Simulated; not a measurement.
# AgCl: LAPW beside PAW

Does the method matter for AgCl? The same cell, functional and mesh are run with LAPW, all electrons, frozen-core PAW and all-electron PAW on datasets made for the crystal.

Program: an electronic-structure code. Level of theory: DFT r²SCAN, scalar-relativistic. These are calculated values, not measurements.

1 further run of the same task is left out (it didn't finish).

## 1. The structure to begin with

The structure is monoclinic, space group P2_1/m (No. 11). The conventional cell has a = 3.927 Å, b = 4.003 Å, c = 5.599 Å, α = 90.00°, β = 95.63°, γ = 90.00°. Ag (site symmetry m) has 6 Cl at 2.77 to 2.90 Å as nearest neighbours. Cl (site symmetry m) has 6 Ag at 2.77 to 2.90 Å as nearest neighbours.

As a file:

```
Ag Cl
1.0
     3.92688    0.00000    0.00000
     0.00000    4.00305    0.00000
    -0.54915    0.00000    5.57242
Ag Cl
2 2
Cartesian
  0.6029 1.0008 1.2152
  2.7749 3.0023 4.3572
  2.6347 3.0023 1.4631
  0.7430 1.0008 4.1093
```

Structure from a Materials Project entry, not relaxed further.

Atoms are numbered in the order of the input: Ag1, Ag2, Cl3, Cl4.

## 2. LAPW, all electrons

input.yaml

```yaml
crystal:
  lattice:
    - [3.926879, 0.0, 0.0]
    - [0.0, 4.003047, 0.0]
    - [-0.549155, 0.0, 5.572425]
  atoms:
    - { symbol: Ag, position: [0.184019, 0.25, 0.218081] }
    - { symbol: Ag, position: [0.815981, 0.75, 0.781919] }
    - { symbol: Cl, position: [0.707658, 0.75, 0.262564] }
    - { symbol: Cl, position: [0.292342, 0.25, 0.737436] }
kpoints:
  mp_grid: { grid: [8, 8, 6] }
  band_path:
    path:
      - [0.0, 0.0, 0.0]
      - [0.0, 0.5, 0.0]
      - [0.0, 0.5, 0.5]
      - [0.0, 0.0, 0.5]
      - [0.0, 0.0, 0.0]
      - [-0.5, 0.0, 0.5]
      - [-0.5, 0.5, 0.5]
      - [0.0, 0.5, 0.0]
      - [-0.5, 0.5, 0.0]
    npoints: 14
scf:
  occupations: { method: fermi_dirac, width: 0.03 }
hamiltonian:
  xc: r2scan
  pseudopotentials: { kind: all_electron, lapw: { basis_error: 0.0005 } }
output:
  forces: true
  stress: true
  eigenvalues: true
  populations: true
  dos: { projected: true, de: 0.2, e_range: [-14, 8] }
```

On the command line:

```
$ dft run input.yaml --threads 1 --pin off --max-ram 4096MiB --backend cpu --events-out ev --progress --plain --runs-dir out
```

## 3. Frozen-core PAW

Changes to input.yaml since step 2:

```diff
@@ -28,3 +28,3 @@
   xc: r2scan
-  pseudopotentials: { kind: all_electron, lapw: { basis_error: 0.0005 } }
+  pseudopotentials: { kind: paw }
 output:
@@ -33,3 +33,9 @@
   eigenvalues: true
+  efg: { contact_densities: true }
   populations: true
+  bader: true
   dos: { projected: true, de: 0.2, e_range: [-14, 8] }
+  write_density: true
+  write_potential: true
+  elf: true
+  volumetric_format: npy
```

## 4. All-electron PAW on datasets made for the crystal

Changes to input.yaml since step 3:

```diff
@@ -23,3 +23,3 @@
       - [-0.5, 0.5, 0.0]
-    npoints: 14
+    npoints: 8
 scf:
@@ -28,3 +28,3 @@
   xc: r2scan
-  pseudopotentials: { kind: paw }
+  pseudopotentials: { kind: all_electron, datasets: crystal }
 output:
@@ -34,8 +34 @@
   efg: { contact_densities: true }
-  populations: true
-  bader: true
-  dos: { projected: true, de: 0.2, e_range: [-14, 8] }
-  write_density: true
-  write_potential: true
-  elf: true
-  volumetric_format: npy
```

(Steps that only read results are left out.)

Q: Predict the outcome of this session. Wanted: pressure; gap; largest force; Bader charges; highest ELF.

**Answer**, as computed:

```
           quantity                                               value
           pressure   LAPW -1.87, PAW -1.88, crystal datasets -1.87 GPa
         gap (LAPW)                       1.40 eV, indirect from A to Γ
      largest force  LAPW 0.083, PAW 0.083, crystal datasets 0.083 eV/Å
Bader charges (PAW)                              Ag1 +0.62, Cl3 -0.62 e
  highest ELF (PAW)                                0.88, 0.78 Å from Cl
```

What this shows: The pressure of -1.9 GPa pushes the cell to shrink, with the atoms held in place. A gap opens: 1.40 eV, indirect from A to Γ. It is the Kohn-Sham gap of a semilocal functional, which mostly lies below the gap found in experiment. The top eV of the valence band is mostly Ag 4d (55 % of the projected weight). The projection holds only the free atom's occupied shells (Ag 5s, Ag 4d, Cl 3p in this range). The field gradient at Cl3, the largest by crystal datasets, is -2.57 by PAW and -2.57 by crystal datasets (10²¹ V/m²), within 5 %. Spin–orbit coupling is left out, which moves gradients at and beside heavy atoms by some per cent and at worst by a factor of two. In pressure, PAW differs from LAPW by less than 0.01 GPa and less than 0.01 eV in the gap. The forces differ by at most 1 meV/Å in a component, on a largest force of 0.083 eV/Å.

Time and hardware: 3 timed runs behind this (inputs of 4 atoms) took 71 s to 1.7 min of wall time each, on one thread of Arm Neoverse V2. The hosts were shared with other jobs. The program was a development build.
